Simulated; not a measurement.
Runs of the program on CsBr. Symmetry: Pm-3m, No. 221, cubic system. The conventional cell has a = 4.326 Å, b = 4.326 Å, c = 4.326 Å, α = 90.00°, β = 90.00°, γ = 90.00°. Around Cs (site symmetry m-3m) lie 8 Br at 3.75 Å. Around Br (site symmetry m-3m) lie 8 Cs at 3.75 Å. The cell comes from a database or a generator and needn't be the stable form of this composition.

```csv
task,level,cell,gap on the mesh (eV),pressure (GPa),relaxed volume (Å³/atom)
relaxation of cell and atoms,RPBE,relaxed,(b),0.0,(a)
relaxation of cell and atoms,revPBE,relaxed,(c),0.0,46.56
relaxation of cell and atoms,BLYP,relaxed,4.00,0.0,45.98
relaxation of cell and atoms,LDA,relaxed,4.53,0.0,35.48
relaxation of cell and atoms,PBE,relaxed,4.26,0.0,42.20
relaxation of cell and atoms,PBEsol,relaxed,4.45,0.0,38.19
```

Alike in all rows: potentials or basis all-electron LAPW, scalar-relativistic; no spin polarisation; k mesh 6 × 6 × 6; smearing fermi-dirac 0.05 eV; basis error allowed 0.001 eV/atom.

Task: Fill in the values left out.

Result: (a) 47.73; (b) 4.16; (c) 4.19.

Caveats: spin-orbit coupling is left out, which moves the levels of the heavy elements; the volume moved by over 15 % (some runs).

A k mesh can miss the band edges, and the runs leave out spin-orbit coupling on Br, Cs.

Wall time of the runs with 2 atoms in the input: PBE cell relaxation, 10 s; LDA cell relaxation, 12 s; PBEsol cell relaxation, 12 s; RPBE cell relaxation, 13 s; revPBE cell relaxation, 13 s; BLYP cell relaxation, 13 s. They ran on one thread of Arm Neoverse V2. This isn't a like-for-like benchmark. The hosts were shared, so the times are rough. The program was a development build.
